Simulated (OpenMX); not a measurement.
MgO2:

```
Mg O
1.0
     4.82861    0.00000    0.00000
     0.00000    4.82861    0.00000
     0.00000    0.00000    4.82861
Mg O
4 8
Direct
  0.00000 0.00000 0.00000
  0.50000 0.00000 0.50000
  0.50000 0.50000 0.00000
  0.00000 0.50000 0.50000
  0.58942 0.91058 0.08942
  0.91058 0.08942 0.58942
  0.08942 0.58942 0.91058
  0.41058 0.41058 0.41058
  0.58942 0.58942 0.58942
  0.91058 0.41058 0.08942
  0.08942 0.91058 0.41058
  0.41058 0.08942 0.91058
```

The cell is a database's computed one.

- Program: OpenMX 3.8.5
- Task: single point
- Functional: PBE
- Potentials or basis: OpenMX 2013 PBE set, Mg7.0-s3p2d1, O6.0-s2p2d1, grid cutoff 500 Ry
- k mesh: 7 × 7 × 7
- Occupations: fermi-dirac, width 0.05 eV
- Spin: no spin polarisation

On this cell: pressure 8.2 GPa; largest force 0.454 eV/Å; band gap on the k mesh 4.01 eV, indirect (least direct gap 4.11 eV).

The same run follows on a disturbed copy (atoms moved at random, drawn with an rms of 0.05 Å):

```
Mg O
1.0
     4.82861    0.00000    0.00000
     0.00000    4.82861    0.00000
     0.00000    0.00000    4.82861
Mg O
4 8
Direct
  0.99541 0.99090 0.99111
  0.49758 0.99055 0.49921
  0.49724 0.49242 0.99646
  0.00467 0.50354 0.49738
  0.59328 0.90265 0.08169
  0.90436 0.08847 0.58719
  0.09110 0.58749 0.91509
  0.42535 0.41095 0.39845
  0.58653 0.59499 0.59788
  0.90832 0.42357 0.09816
  0.09119 0.90241 0.41806
  0.41283 0.08459 0.90660
```

**Question.** What does the disturbed cell give?

**Answer.** The energy moves by +14.5 meV/atom; pressure 8.5 GPa; largest force 1.197 eV/Å; band gap on the k mesh 3.67 eV, indirect (least direct gap 3.76 eV).

Forces on the atoms (eV/Å):
```
Mg   0.216  0.491  0.481
Mg   0.125  0.475 -0.306
Mg   0.212  0.152 -0.036
Mg  -0.118 -0.445  0.353
O   -0.024 -0.111  0.418
O    0.234  0.193  0.068
O    0.487  0.308 -0.742
O   -0.581 -0.176  0.757
O    0.292 -0.529 -0.467
O   -0.371 -1.136  0.071
O   -0.045  0.461 -0.544
O   -0.438  0.329 -0.061
```

Caveats: an odd mesh through Γ misses points on the zone boundary, where band edges often lie; the basis of atomic orbitals isn't converged, which shifts pressures, moduli and gaps.

Cost: of two timed runs behind this (PBE single point; inputs of 12 atoms), the shorter needed 9.5 min of wall time and the longer 10 min, on one thread of Arm Neoverse V2. Launch command: `openmx MgO2.dat -nt 1 > MgO2.std`. The hosts were shared with other jobs, which can slow a run.
